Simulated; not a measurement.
**TiRh: energy and pressure over a range of volumes**

Aim: scale the cell of TiRh up and down at fixed shape and fractional positions, and get the equilibrium volume and bulk modulus with LAPW, PAW and all-electron datasets made for the crystal.

Computed with an electronic-structure code (DFT r²SCAN, scalar-relativistic, unless a step's input says otherwise).

**1. The starting structure**

The structure is tetragonal, space group P4/mmm (No. 123). The conventional cell has a = 2.941 Å, b = 2.941 Å, c = 3.411 Å, α = 90.00°, β = 90.00°, γ = 90.00°. Ti (site symmetry 4/mmm) is surrounded by 8 Rh at 2.69 Å and 4 Ti at 2.94 Å. Around Rh (site symmetry 4/mmm) lie 8 Ti at 2.69 Å and 4 Rh at 2.94 Å.

Structure file:

```
Ti Rh
1.0
     2.94061    0.00000    0.00000
     0.00000    2.94061    0.00000
     0.00000    0.00000    3.41097
Ti Rh
1 1
Direct
  0.50000 0.50000 0.50000
  0.00000 0.00000 0.00000
```

Structure from a Materials Project entry, not relaxed further.

Atoms are numbered in the order of the input: Ti1, Rh2.

**2. Volume × 0.96, LAPW**

input.yaml

```yaml
crystal:
  lattice:
    - [2.9008659389, 0.0, 0.0]
    - [0.0, 2.9008659389, 0.0]
    - [0.0, 0.0, 3.3648715112]
  atoms:
    - { symbol: Ti, position: [0.5, 0.5, 0.5] }
    - { symbol: Rh, position: [0.0, 0.0, 0.0] }
kpoints:
  mp_grid: { grid: [14, 14, 12] }
scf:
  occupations: { method: fermi_dirac, width: 0.05 }
hamiltonian:
  xc: r2scan
  pseudopotentials: { kind: all_electron, lapw: { basis_error: 0.00025 } }
output:
  forces: true
  stress: true
  eigenvalues: true
```

The log of the run (excerpt; [...] marks lines left out):

```text
LAPW: plane waves up to 9.088 Å⁻¹, error target 2.5e-4 eV per atom; small_component_spin mean_spin; Ti in spheres of 1.302 Å, 18 of its electrons in bands, Dirac shells []; Rh in spheres of 1.350 Å, 27 of its electrons in bands, Dirac shells []
[...]
Pseudopotentials: kind: all_electron
Pseudopotential: Ti, LAPW, valence charge 18, Koelling and Harmon's equation, gaussian nucleus
Pseudopotential: Rh, LAPW, valence charge 27, Koelling and Harmon's equation, gaussian nucleus
Functional definition: r2SCAN
[...]
Crystal: 2 atoms, lattice volume = 28.315 Å³
Basis set: ecut = 314.6597379275315 eV, 361 PW (Γ), exchange–correlation at level 3
Bands: 27, of which v1, the nominal top of the filled ones, is band 23 counted from 1 (22 counted from 0)
Symmetry: 16 space group operations
Space group: P4/mmm (ITA 123), of the structure as read, at distance tolerance 3.0e-5 Å
k-points: 252 of 2352
[...]
SCF iter   1: F=—  HF=-153446.822833 eV  |F-HF|=—  |Δ(HF+E_count)|=         —  Δρ=4.30e-2  dr2=4.32e-1  dr2_τ=1.84e0  ethr=9.56e-4  ⟨swp⟩=2.2  Hψ=44762  notcnv=0
[...]
the basis was enlarged: its passes take 7.4 MiB over the memory plan, 1 of 1 planned eigensolver slots
[...]
SCF iter  11: F=-153446.088250 eV  HF=-153446.088250 eV  |F-HF|=5.65e-9  |Δ(HF+E_count)|=   8.04e-8  Δρ=4.51e-6  dr2=7.82e-9  dr2_τ=6.08e-10  ethr=1.19e-9  ⟨swp⟩=2.0  Hψ=20711  notcnv=0
[...]
SCF converged after 11 iterations
Free energy (F): -153446.088250 eV
[...]
E sigma→0 (E₀):  -153446.077499 eV
Entropy (-TS):   -0.021502 eV (-10.751 meV/atom)
Fermi energy:    20.969525 eV
[...]
--- Forces (eV/Å), atoms counted from 1 ---
  atom   1  Ti    -0.00000000     0.00000000     0.00000000
  atom   2  Rh    -0.00000000     0.00000000     0.00000000
[...]
--- Stress (GPa, compression-positive) ---
        9.066998       0.000000       0.000000
        0.000000       9.066998       0.000000
        0.000000       0.000000       7.826286
  P = ⅓ Tr σ = 8.6534 GPa (86.534 kbar)
--- Band table (eV; the first three rows and the last of 252) ---
[...]
```

Wall time 1.7 min (1 thread, shared host).

Result: pressure 8.65 GPa; no gap.

**3. Volume × 0.96, PAW**

input.yaml: that of step 2 with these lines changed.

```diff
@@ -14,3 +14,3 @@
   xc: r2scan
-  pseudopotentials: { kind: all_electron, lapw: { basis_error: 0.00025 } }
+  pseudopotentials: { kind: paw }
 output:
@@ -19 +19,2 @@
   eigenvalues: true
+  efg: { contact_densities: true }
```

The log of the run (excerpt; [...] marks lines left out):

```text
Rh: output.efg is read without spin–orbit coupling, which moves field gradients at and beside such atoms by some per cent and up to a factor of two; PAW files take it under magnetization.noncollinear and magnetization.spin_orbit
[...]
Pseudopotentials: kind: paw
Pseudopotential: Ti, paw, valence charge 12, recommended cutoff 500 eV (meta_gga)
Pseudopotential: Rh, paw, valence charge 17, recommended cutoff 500 eV (meta_gga)
[... 1 set-up line as earlier in the session ...]
[...]
Crystal: 2 atoms, lattice volume = 28.315 Å³
Basis set: ecut = 500 eV, 733 PW (Γ), exchange–correlation on 96×96×100 points (64 copies of the dense FFT grid, shifted against one another)
Bands: 19, of which v1, the nominal top of the filled ones, is band 15 counted from 1 (14 counted from 0)
[... 2 set-up lines as earlier in the session ...]
[...]
  atom   1  Ti     0.00000000     0.00000000     0.00000000
  atom   2  Rh    -0.00000000     0.00000000     0.00000000
[...]
--- Stress (GPa, compression-positive) ---
        9.052584       0.000000       0.000000
        0.000000       9.052584       0.000000
        0.000000       0.000000       7.830166
  P = ⅓ Tr σ = 8.6451 GPa (86.451 kbar)
--- PAW observables at the nuclei: V_zz in 10²¹ V/m², potentials from the cell's mean, atoms counted from 1 ---
  atom   1  Ti V_zz =    -0.566635   η = 0.0000   by run symmetry: allowed
            electrostatic potential = -2537.162840 V   contact ρ = 56728.802344 e/Å³
  atom   2  Rh V_zz =    +3.790154   η = 0.0000   by run symmetry: allowed
            electrostatic potential = -7025.652046 V   contact ρ = 789368.761974 e/Å³
--- Band table (eV; the first three rows and the last of 252) ---
  k-point 0: bands = ["-61.6204", "-40.1403", "-28.7074", "-28.6331", "-28.6331", "-15.2820", "-15.1348", "-15.1348", "11.5973", "13.8024", "14.0236", "16.9287", "16.9287", "17.8567", "19.9140", "21.1680", "22.5503", "22.6375", "22.6375"]
[...]
```

It took 22 s on 1 thread, shared host.

Read from it: pressure 8.65 GPa; no gap; Vzz Ti1 -0.57 (η = 0.00), Rh2 3.79 (η = 0.00) (10²¹ V/m²).

**4. Volume × 0.96, crystal datasets**

input.yaml: that of step 3 with these lines changed.

```diff
@@ -14,3 +14,3 @@
   xc: r2scan
-  pseudopotentials: { kind: paw }
+  pseudopotentials: { kind: all_electron, datasets: crystal }
 output:
```

The log of the run (excerpt; [...] marks lines left out):

```text
[...]
band count auto-derived: 21 (N_el = 29.0; filled up to band 15; 19 by the electrons, moments and atoms)
Rh: output.efg is read without spin–orbit coupling, which moves field gradients at and beside such atoms by some per cent and up to a factor of two; PAW files take it under magnetization.noncollinear and magnetization.spin_orbit
[...]
[... 1 set-up line as earlier in the session ...]
Pseudopotential: Ti, paw, valence charge 12, recommended cutoff 280 eV (normal), Koelling and Harmon's equation, gaussian nucleus
Pseudopotential: Rh, paw, valence charge 17, recommended cutoff 280 eV (normal), Koelling and Harmon's equation, gaussian nucleus
[... 1 set-up line as earlier in the session ...]
[...]
Crystal: 2 atoms, lattice volume = 28.315 Å³
Basis set: ecut = 280 eV, 277 PW (Γ), exchange–correlation on 72×72×75 points (27 copies of the dense FFT grid, shifted against one another)
[...]
  atom   1  Ti     0.00000000     0.00000000     0.00000000
  atom   2  Rh    -0.00000000     0.00000000     0.00000000
[...]
--- Stress (GPa, compression-positive) ---
        9.041759       0.000000       0.000000
        0.000000       9.041759       0.000000
        0.000000       0.000000       7.814441
  P = ⅓ Tr σ = 8.6327 GPa (86.327 kbar)
--- PAW observables at the nuclei: V_zz in 10²¹ V/m², potentials from the cell's mean, atoms counted from 1 ---
  atom   1  Ti V_zz =    -0.541120   η = 0.0000   by run symmetry: allowed
            electrostatic potential = -2537.740735 V   contact ρ = 56751.537486 e/Å³
  atom   2  Rh V_zz =    +4.001768   η = 0.0000   by run symmetry: allowed
            electrostatic potential = -7026.366542 V   contact ρ = 788660.662947 e/Å³
--- Band table (eV; the first three rows and the last of 252) ---
  k-point 0: bands = ["-60.3164", "-38.8401", "-27.3971", "-27.3224", "-27.3224", "-13.9771", "-13.8308", "-13.8308", "12.9113", "15.1181", "15.3388", "18.2444", "18.2444", "19.1727", "21.2304", "22.4836", "23.8636", "23.9509", "23.9509"]
[...]
```

Run time: 60 s. Hardware: 1 thread, shared host.

Result: pressure 8.63 GPa; no gap; Vzz Ti1 -0.54 (η = 0.00), Rh2 4.00 (η = 0.00) (10²¹ V/m²).

**5. Volume × 0.98, LAPW**

input.yaml

```yaml
crystal:
  lattice:
    - [2.9208725431, 0.0, 0.0]
    - [0.0, 2.9208725431, 0.0]
    - [0.0, 0.0, 3.3880782549]
  atoms:
    - { symbol: Ti, position: [0.5, 0.5, 0.5] }
    - { symbol: Rh, position: [0.0, 0.0, 0.0] }
kpoints:
  mp_grid: { grid: [14, 14, 12] }
scf:
  occupations: { method: fermi_dirac, width: 0.05 }
hamiltonian:
  xc: r2scan
  pseudopotentials: { kind: all_electron, lapw: { basis_error: 0.00025 } }
output:
  forces: true
  stress: true
  eigenvalues: true
```

The log of the run (excerpt; [...] marks lines left out):

```text
LAPW: plane waves up to 9.022 Å⁻¹, error target 2.5e-4 eV per atom; small_component_spin mean_spin; Ti in spheres of 1.312 Å, 18 of its electrons in bands, Dirac shells []; Rh in spheres of 1.360 Å, 27 of its electrons in bands, Dirac shells []
[...]
[... 4 set-up lines as earlier in the session ...]
[...]
Crystal: 2 atoms, lattice volume = 28.905 Å³
Basis set: ecut = 310.1281892901177 eV, 361 PW (Γ), exchange–correlation at level 3
Bands: 27, of which v1, the nominal top of the filled ones, is band 23 counted from 1 (22 counted from 0)
[... 1 set-up line as earlier in the session ...]
Space group: P4/mmm (ITA 123), of the structure as read, at distance tolerance 3.1e-5 Å
k-points: 252 of 2352
[...]
the basis was enlarged: its passes take 7.3 MiB over the memory plan, 1 of 1 planned eigensolver slots
[...]
SCF iter  11: F=-153446.111167 eV  HF=-153446.111167 eV  |F-HF|=8.93e-9  |Δ(HF+E_count)|=   3.22e-8  Δρ=4.56e-6  dr2=9.17e-9  dr2_τ=4.66e-10  ethr=1.02e-9  ⟨swp⟩=2.0  Hψ=20718  notcnv=0
[...]
SCF converged after 11 iterations
Free energy (F): -153446.111167 eV
[...]
E sigma→0 (E₀):  -153446.100215 eV
Entropy (-TS):   -0.021904 eV (-10.952 meV/atom)
Fermi energy:    20.461138 eV
[...]
--- Forces (eV/Å), atoms counted from 1 ---
  atom   1  Ti    -0.00000000     0.00000000     0.00000000
  atom   2  Rh    -0.00000000     0.00000000     0.00000000
[...]
--- Stress (GPa, compression-positive) ---
        4.259376       0.000000       0.000000
        0.000000       4.259376       0.000000
        0.000000       0.000000       3.109091
  P = ⅓ Tr σ = 3.8759 GPa (38.759 kbar)
--- Band table (eV; the first three rows and the last of 252) ---
[...]
```

Run time: 99 s. Hardware: 1 thread, shared host.

This run gives: pressure 3.88 GPa; no gap.

**6. Volume × 0.98, PAW**

input.yaml: that of step 5 with these lines changed.

```diff
@@ -14,3 +14,3 @@
   xc: r2scan
-  pseudopotentials: { kind: all_electron, lapw: { basis_error: 0.00025 } }
+  pseudopotentials: { kind: paw }
 output:
@@ -19 +19,2 @@
   eigenvalues: true
+  efg: { contact_densities: true }
```

The log of the run (excerpt; [...] marks lines left out):

```text
Rh: output.efg is read without spin–orbit coupling, which moves field gradients at and beside such atoms by some per cent and up to a factor of two; PAW files take it under magnetization.noncollinear and magnetization.spin_orbit
[...]
[... 4 set-up lines as earlier in the session ...]
[...]
Crystal: 2 atoms, lattice volume = 28.905 Å³
Basis set: ecut = 500 eV, 733 PW (Γ), exchange–correlation on 96×96×100 points (64 copies of the dense FFT grid, shifted against one another)
Bands: 19, of which v1, the nominal top of the filled ones, is band 15 counted from 1 (14 counted from 0)
[... 2 set-up lines as earlier in the session ...]
[...]
  atom   1  Ti     0.00000000    -0.00000000     0.00000000
  atom   2  Rh    -0.00000000     0.00000000     0.00000000
[...]
--- Stress (GPa, compression-positive) ---
        4.245400       0.000000       0.000000
        0.000000       4.245400       0.000000
        0.000000       0.000000       3.112990
  P = ⅓ Tr σ = 3.8679 GPa (38.679 kbar)
--- PAW observables at the nuclei: V_zz in 10²¹ V/m², potentials from the cell's mean, atoms counted from 1 ---
  atom   1  Ti V_zz =    -0.520601   η = 0.0000   by run symmetry: allowed
            electrostatic potential = -2536.571484 V   contact ρ = 56728.529859 e/Å³
  atom   2  Rh V_zz =    +3.318660   η = 0.0000   by run symmetry: allowed
            electrostatic potential = -7025.161862 V   contact ρ = 789366.611925 e/Å³
--- Band table (eV; the first three rows and the last of 252) ---
  k-point 0: bands = ["-62.0480", "-40.6623", "-29.1288", "-29.0639", "-29.0639", "-15.8006", "-15.6629", "-15.6629", "11.2089", "13.4857", "13.7006", "16.5153", "16.5153", "17.4131", "19.4338", "20.6490", "21.9874", "22.0697", "22.0697"]
[...]
```

Run time: 22 s. Hardware: 1 thread, shared host.

In short: pressure 3.87 GPa; no gap; Vzz Ti1 -0.52 (η = 0.00), Rh2 3.32 (η = 0.00) (10²¹ V/m²).

[end of part 1 of 2]
